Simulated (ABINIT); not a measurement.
# YHSe (P-6m2) in ABINIT: notebook, part 2 of 2

ABINIT 10.8.3 (patched build).

## 4. Single point, LDA

run.abi

```
pp_dirpath "./"
pseudos "Y.hgh, Se.hgh, H.hgh"

acell 7.2583082882 7.2583082882 7.3993162958
rprim
     1.0000000000     0.0000000000     0.0000000000
    -0.5000000000     0.8660254038     0.0000000000
     0.0000000000     0.0000000000     1.0000000000
ntypat 3
znucl 39 34 1
natom 3
typat 1 2 3
xred
     0.0000000000     0.0000000000     0.0000000000
     0.6666666667     0.3333333333     0.5000000000
     0.3333333333     0.6666666667     0.0000000000

ecut 40.0

kptopt 1
ngkpt 6 6 5
nshiftk 1
shiftk 0.0 0.0 0.0

ixc 7

nband 9
occopt 3
tsmear 0.05 eV

nstep 100
tolvrs 1.0e-10

iomode 3
prtwf 0
prtden 0
prteig 0
prtebands 0
enunit 2
```

Potentials or basis: HGH LDA.

Started as:

```sh
$ abinit run.abi > log 2>&1
```

run.abo:

```text
.Version 10.8.3 of ABINIT
 Symmetries : space group P-6 m 2 (#187); Bravais hP (primitive hexag.)
================================================================================
 Values of the parameters that define the memory need of the present run
     intxc =       0    ionmov =       0      iscf =       7    lmnmax =       7
     lnmax =       7     mgfft =      45  mpssoang =       3    mqgrid =    3001
     natom =       3  nloc_mem =       1    nspden =       1   nspinor =       1
    nsppol =       1      nsym =      12    n1xccc =       0    ntypat =       3
    occopt =       3   xclevel =       1
       mpw =        4090          nfft =       91125          nkpt =          21
================================================================================
================================================================================

--------------------------------------------------------------------------------
------------- Echo of variables that govern the present computation ------------
--------------------------------------------------------------------------------
 -outvars: echo values of preprocessed input variables --------
            acell      7.2583082882E+00  7.2583082882E+00  7.3993162958E+00 Bohr
              amu      8.89058500E+01  7.89600000E+01  1.00794000E+00
             ecut      4.00000000E+01 Hartree
           enunit           2
              ixc           7
         kptrlatt        6    0    0      0    6    0      0    0    5
          kptrlen      3.69965815E+01
            natom           3
            nband           9
            ngfft          45      45      45
             nkpt          21
            nstep         100
             nsym          12
           ntypat           3
           occopt           3
           prtden           0
        prtebands           0
           prteig           0
            prtwf           0
            rprim      1.0000000000E+00  0.0000000000E+00  0.0000000000E+00
                      -5.0000000000E-01  8.6602540380E-01  0.0000000000E+00
                       0.0000000000E+00  0.0000000000E+00  1.0000000000E+00
          spgroup         187
           tolvrs      1.00000000E-10
           tsmear      1.83746611E-03 Hartree
            typat      1  2  3
           xangst      0.0000000000E+00  0.0000000000E+00  0.0000000000E+00
[... 156 lines left out ...]

 cartesian forces (eV/Angstrom) at end:
    1     -0.00000000000000    -0.00000000000000    -0.00000000000000
    2     -0.00000000000000    -0.00000000000000    -0.00000000000000
    3      0.00000000000000     0.00000000000000    -0.00000000000000
 frms,max,avg= 1.1990181E-27 2.5435015E-27   0.000E+00  0.000E+00  0.000E+00 e/A
 length scales=  7.258308288200  7.258308288200  7.399316295800 bohr
              =  3.840931333218  3.840931333218  3.915549557344 angstroms
 Fermi (or HOMO) energy (hartree) =   0.18732   Average Vxc (hartree)=  -0.33243
 Eigenvalues (hartree) for nkpt=  21  k points:
 kpt#   1, nband=  9, wtk=  0.00556, kpt=  0.0000  0.0000  0.0000 (reduced coord)
  -0.32817    0.02833    0.09702    0.10224    0.10224    0.21183    0.29551    0.29573
   0.30163
      occupation numbers for kpt#   1
   2.00000    2.00000    2.00000    2.00000    2.00000    0.00000    0.00000    0.00000
   0.00000
 prteigrs : prtvol=0 or 1, do not print more k-points.

 Fermi (or HOMO) energy (eV) =   5.09730   Average Vxc (eV)=  -9.04595
 Eigenvalues (   eV  ) for nkpt=  21  k points:
 kpt#   1, nband=  9, wtk=  0.00556, kpt=  0.0000  0.0000  0.0000 (reduced coord)
  -8.93006    0.77092    2.64007    2.78203    2.78203    5.76432    8.04111    8.04722
   8.20772
 prteigrs : prtvol=0 or 1, do not print more k-points.

--- !EnergyTerms
iteration_state     : {dtset: 1, }
comment             : Components of total free energy in Hartree
kinetic             :  5.25560082443618E+00
hartree             :  1.20412627463607E+00
xc                  : -3.14442201605506E+00
Ewald energy        : -1.20499072507358E+01
psp_core            :  6.25724692619748E-01
local_psp           : -4.48832542050874E+00
non_local_psp       :  7.53236749544336E-01
internal            : -1.18439661460632E+01
'-kT*entropy'       : -9.80815088451978E-10
total_energy        : -1.18439661470440E+01
total_energy_eV     : -3.22290737511539E+02
band_energy         : -1.75115949250776E-01
...

 Cartesian components of stress tensor (hartree/bohr^3)
  sigma(1 1)=  2.58016378E-04  sigma(3 2)=  0.00000000E+00
  sigma(2 2)=  2.58016378E-04  sigma(3 1)=  0.00000000E+00
  sigma(3 3)=  2.69408289E-04  sigma(2 1)=  0.00000000E+00

-Cartesian components of stress tensor (GPa)         [Pressure= -7.7028E+00 GPa]
- sigma(1 1)=  7.59110393E+00  sigma(3 2)=  0.00000000E+00
- sigma(2 2)=  7.59110392E+00  sigma(3 1)=  0.00000000E+00
- sigma(3 3)=  7.92626551E+00  sigma(2 1)=  0.00000000E+00

== END DATASET(S) ==============================================================
================================================================================

 -outvars: echo values of variables after computation  --------
            acell      7.2583082882E+00  7.2583082882E+00  7.3993162958E+00 Bohr
           etotal     -1.1843966147E+01
            fcart     -2.4731614367E-29 -1.4278804212E-29 -0.0000000000E+00
                      -2.4731614367E-29 -1.4278804212E-29 -0.0000000000E+00
                       4.9463228735E-29  2.8557608425E-29 -0.0000000000E+00
            rprim      1.0000000000E+00  0.0000000000E+00  0.0000000000E+00
                      -5.0000000000E-01  8.6602540380E-01  0.0000000000E+00
                       0.0000000000E+00  0.0000000000E+00  1.0000000000E+00
           strten      2.5801637816E-04  2.5801637808E-04  2.6940828878E-04
                       0.0000000000E+00  0.0000000000E+00  0.0000000000E+00
           xangst      0.0000000000E+00  0.0000000000E+00  0.0000000000E+00
                       1.9204656666E+00  1.1087813696E+00  1.9577747787E+00
                      -5.4107528530E-16  2.2175627392E+00  0.0000000000E+00
             xred      0.0000000000E+00  0.0000000000E+00  0.0000000000E+00
                       6.6666666667E-01  3.3333333333E-01  5.0000000000E-01
                       3.3333333333E-01  6.6666666667E-01  0.0000000000E+00
 Calculation completed.
```

Run time: 19 s. Hardware: 1 thread of Arm Neoverse V2, shared host; peak memory 0.08 GiB.

What came out:

| Property | Result |
| --- | --- |
| Free energy | -322.2907 eV |
| Pressure | -7.7 GPa |
| Band gap on the k mesh | 1.37 eV, indirect (least direct gap 1.65 eV) |
| Valence electrons inside the program's atomic spheres | Y 0.46; Se 3.32; H 1.30 |

Caveat: an odd mesh through Γ misses points on the zone boundary, where band edges often lie; HGH potentials are hard and often keep d shells in the core, so these values are rough.
